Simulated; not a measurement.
**KF: stiffness from a series of strains**

```yaml
crystal:
  lattice:
    - [0.00000, 2.67350, 2.67350]
    - [2.67350, 0.00000, 2.67350]
    - [2.67350, 2.67350, 0.00000]
  atoms:
    - { symbol: K, position: [0.00000, 0.00000, 0.00000] }
    - { symbol: F, position: [0.50000, 0.50000, 0.50000] }
```

Atom numbers follow the list: K1, F2.

The conventional cell has a = 5.347 Å, b = 5.347 Å, c = 5.347 Å, α = 90.00°, β = 90.00°, γ = 90.00°. K (atom 1) is surrounded by 6 F at 2.67 Å. F (atom 2) is surrounded by 6 K at 2.67 Å.

The cell is COD entry 9008652, as deposited and not checked against the literature; nothing was relaxed.

The calculation used DFT, PBEsol, all-electron LAPW, scalar-relativistic.

Numerical set-up: a Γ-centred 9×9×9 k mesh, Fermi–Dirac smearing of 0.01 eV, basis error target 1 meV/atom, no spin polarisation.

The strain is applied along the Cartesian axes of the cell as listed (the other components stay zero). Fractional coordinates are held (clamped ions).

σ is the change of stress from the unstrained cell, whose pressure is -0.72 GPa (positive in compression); in σ tension is positive, so slopes are stress–strain coefficients at that pressure.

Only quantities that a quadratic follows smoothly over the whole series are listed; rougher ones are left out.

```csv
εzz,σzz (GPa),σxx (GPa)
-0.0200,-1.43,-0.29
-0.0100,-0.66,-0.14
0.0000,0.00,0.00
0.0200,1.06,0.26
```

Task: Fit the series and read off the stiffness at zero strain.

Result: Least-squares fits y = p0 + p1 x + p2 x² to the rows give σzz (GPa): p1 = 62.2, p2 = -470; σxx (GPa): p1 = 13.7, p2 = -39. So C11 = 62 GPa and C12 = 14 GPa, which gives B = (C11 + 2 C12)/3 = 30 GPa.

Task: One run, at εzz = 0.0100, is withheld. Predict its row.

Result: The fits give 0.58, 0.13; the run gave 0.57, 0.13.

Time and hardware: 5 timed runs behind this (inputs of 2 atoms) needed 8.9 to 9.8 s of wall time each (median 9.1 s), on one thread of Arm Neoverse V2 or Intel Xeon Platinum 8375C (Ice Lake). Launch command: `dft run input.yaml --threads 1 --pin off --max-ram 3072MiB --backend cpu --events-out ev --progress --plain --runs-dir out`. The hosts were shared, so the times are rough. The program was a development build.
